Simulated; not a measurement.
# BeO: equation of state

Aim: scale the cell of BeO up and down at fixed shape and fractional positions, and get the equilibrium volume and bulk modulus with PAW.

Program: an electronic-structure code. Level of theory: DFT r²SCAN, scalar-relativistic. These are calculated values, not measurements.

### 1 Starting point

It takes space group P6_3mc (No. 186, hexagonal). The conventional cell has a = 2.694 Å, b = 2.694 Å, c = 4.376 Å, α = 90.00°, β = 90.00°, γ = 120.00°. Around Be (site symmetry 3m) lie 4 O at 1.65 Å. Around O (site symmetry 3m) lie 4 Be at 1.65 Å.

Structure file:

```cif
data_structure
_symmetry_space_group_name_H-M 'P6_3mc'
_symmetry_Int_Tables_number 186
_cell_length_a 2.6943
_cell_length_b 2.6943
_cell_length_c 4.3760
_cell_angle_alpha 90.000
_cell_angle_beta 90.000
_cell_angle_gamma 120.000
_cell_volume 27.51
loop_
_atom_site_label
_atom_site_type_symbol
_atom_site_symmetry_multiplicity
_atom_site_Wyckoff_symbol
_atom_site_fract_x
_atom_site_fract_y
_atom_site_fract_z
_atom_site_occupancy
Be1 Be 2 b 0.33333 0.66667 0.00016 1
O1 O 2 b 0.33333 0.66667 0.37734 1
```

The file gives the conventional cell by its symmetry; the runs use the cell typed in the input.

Atoms are numbered in the order of the input: Be1, Be2, O3, O4.

### 2 Volume × 0.95, PAW

The input, input.yaml:

```yaml
crystal:
  lattice:
    - [2.6486021807, 0.0, 0.0]
    - [-1.3243010903, 2.293756773, 0.0]
    - [0.0, 0.0, 4.301834747]
  atoms:
    - { symbol: Be, position: [0.3333333333, 0.6666666667, 0.00016017] }
    - { symbol: Be, position: [0.6666666667, 0.3333333333, 0.50016017] }
    - { symbol: O, position: [0.3333333333, 0.6666666667, 0.37733983] }
    - { symbol: O, position: [0.6666666667, 0.3333333333, 0.87733983] }
kpoints:
  mp_grid: { grid: [13, 13, 7] }
scf:
  occupations: { method: fermi_dirac, width: 0.03 }
hamiltonian:
  xc: r2scan
  pseudopotentials: { kind: paw }
output:
  forces: true
  stress: true
  eigenvalues: true
  efg: { contact_densities: true }
```

Run with:

```
> dft run input.yaml --threads 1 --pin off --max-ram 4096MiB --backend cpu --events-out ev --progress --plain --runs-dir out
```

Standard output (excerpt; [...] marks lines left out):

```text
[...]
Pseudopotentials: kind: paw
Pseudopotential: Be, paw, valence charge 2, recommended cutoff 500 eV (meta_gga)
Pseudopotential: O, paw, valence charge 6, recommended cutoff 500 eV (meta_gga)
Functional definition: r2SCAN
[...]
Crystal: 4 atoms, lattice volume = 26.135 Å³
Basis set: ecut = 500 eV, 663 PW (Γ), exchange–correlation on 80×80×128 points (64 copies of the dense FFT grid, shifted against one another)
Bands: 12, of which v1, the nominal top of the filled ones, is band 8 counted from 1 (7 counted from 0)
Symmetry: 12 space group operations
Space group: P63mc (ITA 186), of the structure as read, at distance tolerance 3.0e-5 Å
k-points: 84 of 1183 (time reversal used)
[...]
SCF iter   1: F=—  HF=-1330.224639 eV  |F-HF|=—  |Δ(HF+E_count)|=         —  Δρ=8.90e-3  dr2=1.79e-2  dr2_τ=2.96e-1  ethr=1.77e-3  ⟨swp⟩=6.1  Hψ=6636  notcnv=0
[...]
SCF iter   6: F=-1330.507689 eV  HF=-1330.507689 eV  |F-HF|=2.89e-9  |Δ(HF+E_count)|=   7.48e-9  Δρ=5.85e-6  dr2=7.48e-9  dr2_τ=4.54e-10  ethr=5.24e-10  ⟨swp⟩=2.0  Hψ=3566  notcnv=0
[...]
SCF converged after 6 iterations
Free energy (F): -1330.507689 eV
[...]
E sigma→0 (E₀):  -1330.507689 eV
Fermi energy:    10.720720 eV
[...]
--- Forces (eV/Å), atoms counted from 1 ---
  atom   1  Be     0.00000000     0.00000000    -0.02054277
  atom   2  Be    -0.00000000    -0.00000000    -0.02054277
  atom   3  O     -0.00000000    -0.00000000     0.02057586
  atom   4  O      0.00000000     0.00000000     0.02057586
[...]
--- Stress (GPa, compression-positive) ---
       11.499230       0.000000       0.000000
        0.000000      11.499230       0.000000
        0.000000       0.000000      11.731861
  P = ⅓ Tr σ = 11.5768 GPa (115.768 kbar)
--- Band table (eV; the first three rows and the last of 84) ---
  k-point 0: bands = ["-13.8984", "-11.9472", "-0.5108", "5.0815", "5.0815", "6.1289", "6.1289", "6.1567", "15.2458", "19.4471", "22.1090", "22.1090"]
[...]
```

Run time: 4 s. Hardware: 1 thread of INTEL XEON PLATINUM 8581C at 2.10GHz (Emerald Rapids), shared host; peak memory 0.45 GiB.

This run gives: pressure 11.58 GPa; gap on the k mesh 9.09 eV (an odd mesh misses the zone boundary); largest force 0.021 eV/Å.

### 3 Volume × 0.975, PAW

Changes to input.yaml since step 2:

```diff
@@ -2,5 +2,5 @@
   lattice:
-    - [2.6486021807, 0.0, 0.0]
-    - [-1.3243010903, 2.293756773, 0.0]
-    - [0.0, 0.0, 4.301834747]
+    - [2.6716346601, 0.0, 0.0]
+    - [-1.33581733, 2.3137034852, 0.0]
+    - [0.0, 0.0, 4.3392438834]
   atoms:
```

Run with:

```
> dft run input.yaml --threads 1 --pin off --max-ram 4096MiB --backend cpu --events-out ev --progress --plain --runs-dir out
```

Standard output (excerpt; [...] marks lines left out):

```text
[...]
Pseudopotentials: kind: paw
Pseudopotential: Be, paw, valence charge 2, recommended cutoff 500 eV (meta_gga)
Pseudopotential: O, paw, valence charge 6, recommended cutoff 500 eV (meta_gga)
Functional definition: r2SCAN
[...]
Crystal: 4 atoms, lattice volume = 26.822 Å³
Basis set: ecut = 500 eV, 687 PW (Γ), exchange–correlation on 80×80×128 points (64 copies of the dense FFT grid, shifted against one another)
Bands: 12, of which v1, the nominal top of the filled ones, is band 8 counted from 1 (7 counted from 0)
Symmetry: 12 space group operations
Space group: P63mc (ITA 186), of the structure as read, at distance tolerance 3.0e-5 Å
k-points: 84 of 1183 (time reversal used)
[...]
SCF iter   1: F=—  HF=-1330.265559 eV  |F-HF|=—  |Δ(HF+E_count)|=         —  Δρ=8.87e-3  dr2=1.87e-2  dr2_τ=2.78e-1  ethr=1.77e-3  ⟨swp⟩=6.1  Hψ=6541  notcnv=0
[...]
SCF iter   7: F=-1330.542864 eV  HF=-1330.542864 eV  |F-HF|=1.79e-9  |Δ(HF+E_count)|=   2.76e-8  Δρ=3.47e-6  dr2=2.65e-9  dr2_τ=7.69e-11  ethr=6.25e-10  ⟨swp⟩=4.1  Hψ=3229  notcnv=0
[...]
SCF converged after 7 iterations
Free energy (F): -1330.542864 eV
[...]
E sigma→0 (E₀):  -1330.542864 eV
Fermi energy:    10.265218 eV
[...]
--- Forces (eV/Å), atoms counted from 1 ---
  atom   1  Be     0.00000000    -0.00000000    -0.02210108
  atom   2  Be    -0.00000000     0.00000000    -0.02210108
  atom   3  O      0.00000000     0.00000000     0.02218124
  atom   4  O     -0.00000000    -0.00000000     0.02218124
[...]
--- Stress (GPa, compression-positive) ---
        4.877585      -0.000000      -0.000000
       -0.000000       4.877585       0.000000
       -0.000000       0.000000       5.072219
  P = ⅓ Tr σ = 4.9425 GPa (49.425 kbar)
--- Band table (eV; the first three rows and the last of 84) ---
  k-point 0: bands = ["-14.0266", "-12.1534", "-0.6464", "4.8044", "4.8044", "5.8207", "5.8207", "5.8477", "14.6425", "18.8508", "21.6147", "21.6147"]
[...]
```

Wall time 4.1 s (1 thread of INTEL XEON PLATINUM 8581C at 2.10GHz (Emerald Rapids), shared host); peak memory 0.44 GiB.

Result: pressure 4.94 GPa; gap on the k mesh 8.79 eV (an odd mesh misses the zone boundary); largest force 0.022 eV/Å.

### 4 Volume × 1.025, PAW

Changes to input.yaml since step 3:

```diff
@@ -2,5 +2,5 @@
   lattice:
-    - [2.6716346601, 0.0, 0.0]
-    - [-1.33581733, 2.3137034852, 0.0]
-    - [0.0, 0.0, 4.3392438834]
+    - [2.7165444708, 0.0, 0.0]
+    - [-1.3582722354, 2.3525965222, 0.0]
+    - [0.0, 0.0, 4.4121859755]
   atoms:
```

Run with:

```
> dft run input.yaml --threads 1 --pin off --max-ram 4096MiB --backend cpu --events-out ev --progress --plain --runs-dir out
```

Standard output (excerpt; [...] marks lines left out):

```text
[...]
Pseudopotentials: kind: paw
Pseudopotential: Be, paw, valence charge 2, recommended cutoff 500 eV (meta_gga)
Pseudopotential: O, paw, valence charge 6, recommended cutoff 500 eV (meta_gga)
Functional definition: r2SCAN
[...]
Crystal: 4 atoms, lattice volume = 28.198 Å³
Basis set: ecut = 500 eV, 701 PW (Γ), exchange–correlation on 80×80×144 points (64 copies of the dense FFT grid, shifted against one another)
Bands: 12, of which v1, the nominal top of the filled ones, is band 8 counted from 1 (7 counted from 0)
Symmetry: 12 space group operations
Space group: P63mc (ITA 186), of the structure as read, at distance tolerance 3.0e-5 Å
k-points: 84 of 1183 (time reversal used)
[...]
SCF iter   1: F=—  HF=-1330.269102 eV  |F-HF|=—  |Δ(HF+E_count)|=         —  Δρ=8.78e-3  dr2=2.00e-2  dr2_τ=2.47e-1  ethr=1.77e-3  ⟨swp⟩=6.2  Hψ=6376  notcnv=0
[...]
SCF iter   7: F=-1330.535695 eV  HF=-1330.535695 eV  |F-HF|=4.21e-9  |Δ(HF+E_count)|=   4.61e-8  Δρ=5.25e-6  dr2=7.36e-9  dr2_τ=1.51e-10  ethr=6.25e-10  ⟨swp⟩=4.0  Hψ=3220  notcnv=0
[...]
SCF converged after 7 iterations
Free energy (F): -1330.535695 eV
[...]
E sigma→0 (E₀):  -1330.535695 eV
Fermi energy:    9.421008 eV
[...]
--- Forces (eV/Å), atoms counted from 1 ---
  atom   1  Be     0.00000000    -0.00000000    -0.02500690
  atom   2  Be     0.00000000     0.00000000    -0.02500690
  atom   3  O      0.00000000     0.00000000     0.02494851
  atom   4  O      0.00000000    -0.00000000     0.02494851
[...]
--- Stress (GPa, compression-positive) ---
       -6.219335       0.000000      -0.000000
        0.000000      -6.219335       0.000000
       -0.000000       0.000000      -6.089011
  P = ⅓ Tr σ = -6.1759 GPa (-61.759 kbar)
--- Band table (eV; the first three rows and the last of 84) ---
  k-point 0: bands = ["-14.2638", "-12.5352", "-0.8958", "4.2918", "4.2918", "5.2507", "5.2507", "5.2763", "13.5229", "17.7389", "20.6863", "20.6863"]
[...]
```

It took 4.5 s on 1 thread of INTEL XEON PLATINUM 8581C at 2.10GHz (Emerald Rapids), shared host; peak memory 0.46 GiB.

Read from it: pressure -6.18 GPa; gap on the k mesh 8.25 eV (an odd mesh misses the zone boundary); largest force 0.025 eV/Å.

### 5 Volume × 1.05, PAW

Changes to input.yaml since step 4:

```diff
@@ -2,5 +2,5 @@
   lattice:
-    - [2.7165444708, 0.0, 0.0]
-    - [-1.3582722354, 2.3525965222, 0.0]
-    - [0.0, 0.0, 4.4121859755]
+    - [2.7384530336, 0.0, 0.0]
+    - [-1.3692265168, 2.3715698942, 0.0]
+    - [0.0, 0.0, 4.4477696572]
   atoms:
```

Run with:

```
> dft run input.yaml --threads 1 --pin off --max-ram 4096MiB --backend cpu --events-out ev --progress --plain --runs-dir out
```

Standard output (excerpt; [...] marks lines left out):

```text
[...]
Pseudopotentials: kind: paw
Pseudopotential: Be, paw, valence charge 2, recommended cutoff 500 eV (meta_gga)
Pseudopotential: O, paw, valence charge 6, recommended cutoff 500 eV (meta_gga)
Functional definition: r2SCAN
[...]
Crystal: 4 atoms, lattice volume = 28.886 Å³
Basis set: ecut = 500 eV, 713 PW (Γ), exchange–correlation on 80×80×144 points (64 copies of the dense FFT grid, shifted against one another)
Bands: 12, of which v1, the nominal top of the filled ones, is band 8 counted from 1 (7 counted from 0)
Symmetry: 12 space group operations
Space group: P63mc (ITA 186), of the structure as read, at distance tolerance 3.1e-5 Å
k-points: 84 of 1183 (time reversal used)
[...]
SCF iter   1: F=—  HF=-1330.237320 eV  |F-HF|=—  |Δ(HF+E_count)|=         —  Δρ=8.73e-3  dr2=2.06e-2  dr2_τ=2.34e-1  ethr=1.77e-3  ⟨swp⟩=6.2  Hψ=6398  notcnv=0
[...]
SCF iter   7: F=-1330.499010 eV  HF=-1330.499010 eV  |F-HF|=3.30e-9  |Δ(HF+E_count)|=   3.81e-8  Δρ=4.67e-6  dr2=6.09e-9  dr2_τ=1.19e-10  ethr=6.25e-10  ⟨swp⟩=4.0  Hψ=3225  notcnv=0
[...]
SCF converged after 7 iterations
Free energy (F): -1330.499010 eV
[...]
E sigma→0 (E₀):  -1330.499010 eV
Fermi energy:    9.029163 eV
[...]
--- Forces (eV/Å), atoms counted from 1 ---
  atom   1  Be     0.00000000     0.00000000    -0.02623885
  atom   2  Be     0.00000000    -0.00000000    -0.02623885
  atom   3  O      0.00000000    -0.00000000     0.02618949
  atom   4  O      0.00000000     0.00000000     0.02618949
[...]
--- Stress (GPa, compression-positive) ---
      -10.857594       0.000000      -0.000000
        0.000000     -10.857594       0.000000
       -0.000000       0.000000     -10.754481
  P = ⅓ Tr σ = -10.8232 GPa (-108.232 kbar)
--- Band table (eV; the first three rows and the last of 84) ---
  k-point 0: bands = ["-14.3739", "-12.7123", "-1.0107", "4.0542", "4.0542", "4.9866", "4.9866", "5.0117", "13.0027", "17.2196", "20.2496", "20.2496"]
[...]
```

Run time: 4.6 s. Hardware: 1 thread of INTEL XEON PLATINUM 8581C at 2.10GHz (Emerald Rapids), shared host; peak memory 0.45 GiB.

Read from it: pressure -10.82 GPa; gap on the k mesh 7.99 eV (an odd mesh misses the zone boundary); largest force 0.026 eV/Å.

### 6 The equation of state

```
method  volume (Å³/atom)  F above the lowest (meV/atom)  pressure (GPa)  gap on the k mesh (eV)  largest force (eV/Å)
   PAW             6.534                            8.8           11.58                    9.09                 0.021
   PAW             6.706                            0.0            4.94                    8.79                 0.022
   PAW             7.049                            1.8           -6.18                    8.25                 0.025
   PAW             7.221                           11.0          -10.82                    7.99                 0.026
```

### 7 Summary of results

| quantity | value |
| --- | --- |
| equilibrium volume (PAW) | 6.849 Å³/atom |
| bulk modulus (PAW) | 225 GPa |
| its pressure derivative (PAW) | 3.7 |

**Reading.** By PAW, the pressure vanishes at 6.85 Å³/atom (-0.4 % from the starting cell) and the bulk modulus there is 225 GPa (Birch-Murnaghan, third order). Shape and positions are held, so a fully relaxed modulus can be lower. The gap goes from 9.09 eV at the smallest volume to 7.99 eV at the largest. No thermal or zero-point expansion is included.

The gaps are Kohn-Sham values of a semilocal functional, not quasiparticle or optical gaps.
